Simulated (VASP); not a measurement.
# SnS2 (P6_3mc) in VASP: band structure with PBEsol

Aim: the band structure of SnS2 with PBEsol.

All numbers are computed with VASP 6.6.1; they aren't measurements. Logs are shortened: lines on timing, memory, paths and dates and some standing lists are left out, and cuts for length are marked.

## 1. The structure

It takes space group P6_3mc (No. 186, hexagonal). The conventional cell has a = 3.676 Å, b = 3.676 Å, c = 12.339 Å, α = 90.00°, β = 90.00°, γ = 120.00°. Sn (site symmetry 3m) has 6 S at 2.58 Å as nearest neighbours. S (site symmetry 3m) is surrounded by 3 Sn at 2.58 Å. Around S (site symmetry 3m) lie 3 Sn at 2.58 Å.

Measurements of this composition are mostly on another form, of space group No. 164.

## 2. Band structure, PBEsol

INCAR

```
ALGO = Normal
EDIFF = 1E-6
ENCUT = 520
GGA = PS
ISIF = 2
ISMEAR = 0
LASPH = True
LCHARG = False
LREAL = False
LWAVE = False
NBANDS = 35
NELM = 100
PREC = Accurate
SIGMA = 0.02
```

KPOINTS

```
k-points
0
Gamma
  9 9 4
```

POSCAR

```
SnS2
1.0
    3.6758468800      0.0000000000      0.0000000000
   -1.8379234400      3.1833767800      0.0000000000
    0.0000000000      0.0000000000     12.3389486200
Sn S
2 4
Direct
    0.3333333300      0.6666666700      0.6250100700
    0.6666666700      0.3333333300      0.1250100700
    0.6666666700      0.3333333300      0.7434041200
    0.3333333300      0.6666666700      0.2434041200
    0.0000000000      0.0000000000      0.0065878100
    0.0000000000      0.0000000000      0.5065878100
```

KPOINTS_OPT

```
path GMKGALHA,LM,KH
10
line-mode
reciprocal
 0.0000000000  0.0000000000  0.0000000000  G
 0.5000000000  0.0000000000  0.0000000000  M

 0.5000000000  0.0000000000  0.0000000000  M
 0.3333333333  0.3333333333  0.0000000000  K

 0.3333333333  0.3333333333  0.0000000000  K
 0.0000000000  0.0000000000  0.0000000000  G

 0.0000000000  0.0000000000  0.0000000000  G
 0.0000000000  0.0000000000  0.5000000000  A

 0.0000000000  0.0000000000  0.5000000000  A
 0.5000000000  0.0000000000  0.5000000000  L

 0.5000000000  0.0000000000  0.5000000000  L
 0.3333333333  0.3333333333  0.5000000000  H

 0.3333333333  0.3333333333  0.5000000000  H
 0.0000000000  0.0000000000  0.5000000000  A

 0.5000000000  0.0000000000  0.5000000000  L
 0.5000000000  0.0000000000  0.0000000000  M

 0.3333333333  0.3333333333  0.0000000000  K
 0.3333333333  0.3333333333  0.5000000000  H
```

Potentials or basis: VASP PAW PBE potentials, release 64 (Sn_d, S).

On the command line:

```console
cat potpaw_PBE.64/Sn_d/POTCAR potpaw_PBE.64/S/POTCAR > POTCAR
mpirun -np 1 vasp_std > vasp.out
```

OUTCAR:

```text
EDIFF = 1E-6
   ENCUT = 520
   GGA = PS
   ISIF = 2
   ISMEAR = 0
   LASPH = True
   LREAL = False
   NELM = 100
   PREC = Accurate

 ion  position               nearest neighbor table
   1  0.333  0.667  0.625-   3 2.58   3 2.58   3 2.58   6 2.58   6 2.58   6 2.58
   2  0.667  0.333  0.125-   4 2.58   4 2.58   4 2.58   5 2.58   5 2.58   5 2.58
   3  0.667  0.333  0.743-   1 2.58   1 2.58   1 2.58
   4  0.333  0.667  0.243-   2 2.58   2 2.58   2 2.58
   5  0.000  0.000  0.007-   2 2.58   2 2.58   2 2.58
   6  0.000  0.000  0.507-   1 2.58   1 2.58   1 2.58

  LATTYP: Found a hexagonal cell.
 ALAT       =     3.6758468800
 C/A-ratio  =     3.3567634950

  Lattice vectors:

 A1 = (   3.6758468800,   0.0000000000,   0.0000000000)
 A2 = (  -1.8379234400,   3.1833767800,   0.0000000000)
 A3 = (   0.0000000000,   0.0000000000,  12.3389486200)

Analysis of symmetry for initial positions (statically):
=====================================================================
 Subroutine PRICEL returns:
 Original cell was already a primitive cell.

 Routine SETGRP: Setting up the symmetry group for a
 hexagonal supercell.

 Subroutine GETGRP returns: Found 12 space group operations
 (whereof  6 operations were pure point group operations)
 out of a pool of 24 trial point group operations.

The static configuration has the point symmetry C_3v.
 The point group associated with its full space group is C_6v.

Analysis of symmetry for dynamics (positions and initial velocities):
=====================================================================
 Subroutine PRICEL returns:
 Original cell was already a primitive cell.

 Routine SETGRP: Setting up the symmetry group for a
 hexagonal supercell.

 Subroutine GETGRP returns: Found 12 space group operations
 (whereof  6 operations were pure point group operations)
 out of a pool of 24 trial point group operations.

The dynamic configuration has the point symmetry C_3v.
 The point group associated with its full space group is C_6v.

 Subroutine INISYM returns: Found 12 space group operations
 (whereof  6 operations are pure point group operations),
 and found     1 'primitive' translations

----------------------------------------------------------------------------------------

                                     Primitive cell

  volume of cell :     144.3855

  direct lattice vectors                    reciprocal lattice vectors
     3.675846880  0.000000000  0.000000000     0.272046152  0.157065919  0.000000000
    -1.837923440  3.183376780  0.000000000     0.000000000  0.314131838  0.000000000
     0.000000000  0.000000000 12.338948620     0.000000000  0.000000000  0.081044182

  length of vectors
     3.675846880  3.675846881 12.338948620     0.314131838  0.314131838  0.081044182

  position of ions in fractional coordinates (direct lattice)
     0.333333330  0.666666670  0.625010070
     0.666666670  0.333333330  0.125010070
     0.666666670  0.333333330  0.743404120
     0.333333330  0.666666670  0.243404120
     0.000000000  0.000000000  0.006587810
     0.000000000  0.000000000  0.506587810

  ion indices of the primitive-cell ions
   primitive index   ion index
                 1           1
                 2           2
                 3           3
                 4           4
                 5           5
                 6           6

----------------------------------------------------------------------------------------

 KPOINTS: k-points

Automatic generation of k-mesh.
 Grid dimensions read from file:
 generate k-points for:    9    9    4

 Generating k-lattice:

  Cartesian coordinates                     Fractional coordinates (reciprocal lattice)
     0.030227350  0.017451769  0.000000000     0.111111111  0.000000000  0.000000000
     0.000000000  0.034903538  0.000000000     0.000000000  0.111111111  0.000000000
     0.000000000  0.000000000  0.020261046     0.000000000  0.000000000  0.250000000

  Length of vectors
     0.034903538  0.034903538  0.020261046

  Shift w.r.t. Gamma in fractional coordinates (k-lattice)
     0.000000000  0.000000000  0.000000000

 Subroutine IBZKPT returns following result:
 ===========================================

 Found     36 irreducible k-points:

 Following reciprocal coordinates:
            Coordinates               Weight
  0.000000  0.000000  0.000000      1.000000
  0.111111  0.000000  0.000000      6.000000
  0.222222 -0.000000  0.000000      6.000000
  0.333333  0.000000  0.000000      6.000000
  0.444444 -0.000000  0.000000      6.000000
  0.111111  0.111111  0.000000      6.000000
[... 16 lines left out ...]
  0.333333  0.222222  0.250000     24.000000
  0.333333  0.333333  0.250000      4.000000
 [... further k-points ...]
   k-points           NKPTS =     36   k-points in BZ     NKDIM =     36   number of bands    NBANDS=     35
   number of dos      NEDOS =    301   number of ions     NIONS =      6
   total plane-waves  NPLWV =  75264
   dimension x,y,z NGX =    28 NGY =   28 NGZ =   96
   dimension x,y,z NGXF=    56 NGYF=   56 NGZF=  192
   ions per type =               2   4
   NGX,Y,Z   is equivalent  to a cutoff of  12.66, 12.66, 12.93 a.u.
   NGXF,Y,Z  is equivalent  to a cutoff of  25.33, 25.33, 25.87 a.u.
 SYSTEM =  unknown system
   PREC   = accura    normal or accurate (medium, high low for compatibility)
   ISTART =      0    job   : 0-new  1-cont  2-samecut
   ICHARG =      2    charge: 1-file 2-atom 10-const
   ISPIN  =      1    spin polarized calculation?
   LNONCOLLINEAR =      F non collinear calculations
   LSORBIT =      F    spin-orbit coupling
   LASPH  =      T    aspherical Exc in radial PAW
   ENCUT  =  520.0 eV  38.22 Ry    6.18 a.u.   6.83  6.83 22.94*2*pi/ulx,y,z
   NELM   =    100;   NELMIN=  2; NELMDL= -5     # of ELM steps
   EDIFF  = 0.1E-05   stopping-criterion for ELM
   LREAL  =      F    real-space projection
   EDIFFG = 0.1E-04   stopping-criterion for IOM
   NSW    =      0    number of steps for IOM
   IBRION =     -1    ionic relax: 0-MD 1-quasi-New 2-CG
   NFREE  =      0    steps in history (QN), initial steepest desc. (CG)
   ISIF   =      2    stress and relaxation
   ISYM   =      2    0-nonsym 1-usesym 2-fastsym
   POTIM  = 0.5000    time-step for ionic-motion
   TEBEG  =    0.0;   TEEND  =   0.0 temperature during run
   PSTRESS=    0.0 pullay stress
   NELECT =      52.0000    total number of electrons
   NUPDOWN=      -1.0000    fix difference up-down
   EMIN   =  10.00;   EMAX   =-10.00  energy-range for DOS
   EFERMI =   0.00;   METHOD = LEGACY
   ISMEAR =     0;   SIGMA  =   0.02  broadening in eV -4-tet -1-fermi 0-gaus
   EFERMI_NEDOS =   21; number of points for ismear=-14 and -15
   IALGO  =     38    algorithm
   IMIX   =      4    mixing-type and parameters
     AMIX     =   0.40;   BMIX     =  1.00
     AMIX_MAG =   1.60;   BMIX_MAG =  1.00
  volume/ion in A,a.u.               =      24.06       162.39
  Fermi-wavevector in a.u.,A,eV,Ry     =   1.164755  2.201069 18.458415  1.356655
  Thomas-Fermi vector in A             =   2.301290
   LORBIT       =      0    0 simple, 1 ext, 2 COOP (PROOUT), +10 PAW based schemes
   GGA     = PS    functional components
   LHFCALC =     F    Hartree Fock is set to
   AEXX    =    0.0000 exact exchange contribution
   IVDW    =     0    specifies the selected vdW correction
   LEPSILON=     F    determine dielectric tensor
   LRPA    =     F    only Hartree local field effects (RPA)
 non-spin polarized calculation
 Gauss-broadening in eV      SIGMA  =   0.02
  energy-cutoff  :      520.00
  volume of cell :      144.39
 maximum number of plane-waves:      3912
 NGX is ok and might be reduce to    28
   NGX = 13   NGY = 13   NGZ = 45

 number of electron      51.9999996 magnetization

 Free energy of the ion-electron system (eV)
  ---------------------------------------------------
  ext. energy  EPLUGINS =         0.00000000
  ---------------------------------------------------
  free energy    TOTEN  =       -28.53397604 eV

  energy without entropy =      -28.53397604  energy(sigma->0) =      -28.53397604

 E-fermi :   3.9645     XC(G=0):  -9.4451

 val. band max:        3.8007659031   @ k =   0.1111   0.1111   0.0000
 cond. band min:       5.2053570469   @ k =   0.4444  -0.0000   0.0000
 fundamental gap:      1.4045911439
 Fermi energy:         3.9644674789

 k-point     1 :       0.0000    0.0000    0.0000
  band No.  band energies     occupation
      1     -16.8951      2.00000
      2     -16.8951      2.00000
      3     -16.8951      2.00000
      4     -16.8951      2.00000
      5     -16.8564      2.00000
      6     -16.8564      2.00000
[... 27 lines left out ...]
     34       9.1502      0.00000
     35      12.4695      0.00000

 k-point     2 :       0.1111    0.0000    0.0000
  band No.  band energies     occupation
      1     -16.9028      2.00000
      2     -16.9028      2.00000
      3     -16.8884      2.00000
      4     -16.8884      2.00000
      5     -16.8510      2.00000
      6     -16.8510      2.00000
[... 27 lines left out ...]
     34       9.4610      0.00000
     35      11.8081      0.00000

 k-point     3 :       0.2222   -0.0000    0.0000
  band No.  band energies     occupation
      1     -16.9251      2.00000
      2     -16.9250      2.00000
      3     -16.8750      2.00000
      4     -16.8749      2.00000
      5     -16.8474      2.00000
      6     -16.8474      2.00000
[... 27 lines left out ...]
     34      10.2921      0.00000
     35      10.9830      0.00000

 k-point     4 :       0.3333    0.0000    0.0000
  band No.  band energies     occupation
      1     -16.9524      2.00000
      2     -16.9523      2.00000
      3     -16.8675      2.00000
      4     -16.8674      2.00000
      5     -16.8572      2.00000
      6     -16.8571      2.00000
[... 27 lines left out ...]
     34      10.5521      0.00000
     35      10.7626      0.00000

 k-point     5 :       0.4444   -0.0000    0.0000
  band No.  band energies     occupation
      1     -16.9706      2.00000
      2     -16.9705      2.00000
      3     -16.8661      2.00000
      4     -16.8661      2.00000
      5     -16.8636      2.00000
      6     -16.8636      2.00000
[... 638 lines left out ...]
 k-point    22 :       0.2222    0.2222    0.2500
  band No.  band energies     occupation
      1     -16.9419      2.00000
      2     -16.9418      2.00000
      3     -16.8849      2.00000
      4     -16.8849      2.00000
      5     -16.8450      2.00000
      6     -16.8450      2.00000
[... 27 lines left out ...]
     34      10.6080      0.00000
     35      11.3810      0.00000

 k-point    23 :       0.3333    0.2222    0.2500
  band No.  band energies     occupation
      1     -16.9436      2.00000
      2     -16.9435      2.00000
      3     -16.8934      2.00000
      4     -16.8934      2.00000
      5     -16.8440      2.00000
      6     -16.8440      2.00000
[... 27 lines left out ...]
     34      10.8856      0.00000
     35      11.1789      0.00000

 k-point    24 :       0.3333    0.3333    0.2500
  band No.  band energies     occupation
      1     -16.9195      2.00000
      2     -16.9195      2.00000
      3     -16.9195      2.00000
      4     -16.9194      2.00000
      5     -16.8257      2.00000
      6     -16.8257      2.00000
[... 27 lines left out ...]
     34      11.3381      0.00000
     35      12.1465      0.00000

 [... further k-points ...]

------------------------ aborting loop because EDIFF is reached ----------------------------------------

  FORCE on cell =-STRESS in cart. coord.  units (eV):
  Direction    XX          YY          ZZ          XY          YZ          ZX
  --------------------------------------------------------------------------------------
  -------------------------------------------------------------------------------------
  Total       -0.8849724     -0.8849724      0.0541088      0.0000000      0.0000000      0.0000000
  in kB       -9.8201178     -9.8201178      0.6004194      0.0000000      0.0000000      0.0000000
  external PRESSURE =      -6.3466054 kB  Pullay stress =       0.0000000 kB

 VOLUME and BASIS-vectors are now :
 -----------------------------------------------------------------------------
  energy-cutoff  :      520.00
  volume of cell :      144.39
      direct lattice vectors                 reciprocal lattice vectors
     3.675846880  0.000000000  0.000000000     0.272046152  0.157065919  0.000000000
    -1.837923440  3.183376780  0.000000000     0.000000000  0.314131838  0.000000000
     0.000000000  0.000000000 12.338948620     0.000000000  0.000000000  0.081044182

 POSITION                                       TOTAL-FORCE (eV/Angst)
 -----------------------------------------------------------------------------------
     -0.00000      2.12225      7.71197         0.000000     -0.000000      0.000791
      1.83792      1.06113      1.54249        -0.000000      0.000000      0.000791
      1.83792      1.06113      9.17283        -0.000000      0.000000      0.047023
     -0.00000      2.12225      3.00335         0.000000     -0.000000      0.047023
      0.00000      0.00000      0.08129        -0.000000      0.000000     -0.047814
      0.00000      0.00000      6.25076         0.000000     -0.000000     -0.047814
 -----------------------------------------------------------------------------------
    total drift:                                0.000003     -0.000002     -0.000411

  FREE ENERGIE OF THE ION-ELECTRON SYSTEM (eV)
  ---------------------------------------------------
  free  energy   TOTEN  =       -28.5339760371 eV

  energy  without entropy=      -28.5339760371  energy(sigma->0) =      -28.53397604
```

It took 3.1 min on 1 thread of Intel Xeon 6975P-C (Granite Rapids), shared host; peak memory 0.4 GiB.

Results:

```yaml
Free_energy: -28.5340 eV
Pressure: -0.6 GPa
Largest_force: 0.048 eV/Å
Band_gap_on_the_k_mesh: 1.40 eV, indirect (least direct gap 1.60 eV)
Band_gap_along_the_path: 1.33 eV, indirect (least direct gap 1.55 eV)
```

Forces on the atoms (eV/Å):
```
Sn   0.000  0.000  0.001
Sn   0.000  0.000  0.001
S    0.000  0.000  0.047
S    0.000  0.000  0.047
S    0.000  0.000 -0.048
S    0.000  0.000 -0.048
```

Stress tensor (GPa, compression positive):
```
-0.98  0.00  0.00
 0.00 -0.98  0.00
 0.00  0.00  0.06
```

Levels at the corners of the path, in eV from the valence-band top:
| point | band 23 | band 24 | band 25 | band 26 | band 27 | band 28 | band 29 | band 30 |
| --- | --- | --- | --- | --- | --- | --- | --- | --- |
| Γ | -0.22 | -0.15 | -0.15 | -0.07 | 1.93 | 2.91 | 3.59 | 3.67 |
| M | -0.72 | -0.42 | -0.31 | -0.22 | 1.33 | 1.62 | 4.50 | 4.78 |
| M | -0.72 | -0.42 | -0.31 | -0.22 | 1.33 | 1.62 | 4.50 | 4.78 |
| K | -1.03 | -0.72 | -0.72 | -0.33 | 2.69 | 2.69 | 5.58 | 6.00 |
| K | -1.03 | -0.72 | -0.72 | -0.33 | 2.69 | 2.69 | 5.58 | 6.00 |
| Γ | -0.22 | -0.15 | -0.15 | -0.07 | 1.93 | 2.91 | 3.59 | 3.67 |
| Γ | -0.22 | -0.15 | -0.15 | -0.07 | 1.93 | 2.91 | 3.59 | 3.67 |
| A | -0.18 | -0.18 | -0.18 | -0.18 | 2.50 | 2.50 | 3.63 | 3.63 |
| A | -0.18 | -0.18 | -0.18 | -0.18 | 2.50 | 2.50 | 3.63 | 3.63 |
| L | -0.60 | -0.60 | -0.32 | -0.32 | 1.55 | 1.55 | 4.60 | 4.60 |
| L | -0.60 | -0.60 | -0.32 | -0.32 | 1.55 | 1.55 | 4.60 | 4.60 |
| H | -0.68 | -0.68 | -0.68 | -0.68 | 2.62 | 2.62 | 6.12 | 6.12 |
| H | -0.68 | -0.68 | -0.68 | -0.68 | 2.62 | 2.62 | 6.12 | 6.12 |
| A | -0.18 | -0.18 | -0.18 | -0.18 | 2.50 | 2.50 | 3.63 | 3.63 |
| L | -0.60 | -0.60 | -0.32 | -0.32 | 1.55 | 1.55 | 4.60 | 4.60 |
| M | -0.72 | -0.42 | -0.31 | -0.22 | 1.33 | 1.62 | 4.50 | 4.78 |
| K | -1.03 | -0.72 | -0.72 | -0.33 | 2.69 | 2.69 | 5.58 | 6.00 |
| H | -0.68 | -0.68 | -0.68 | -0.68 | 2.62 | 2.62 | 6.12 | 6.12 |

Caveat: the PAW data sets were made with another functional, which shifts forces and pressure a little; spin-orbit coupling is left out, which moves the levels of the heavy elements; this functional lacks dispersion, which binds the layers, so the pressure and a relaxed spacing across them are unreliable.
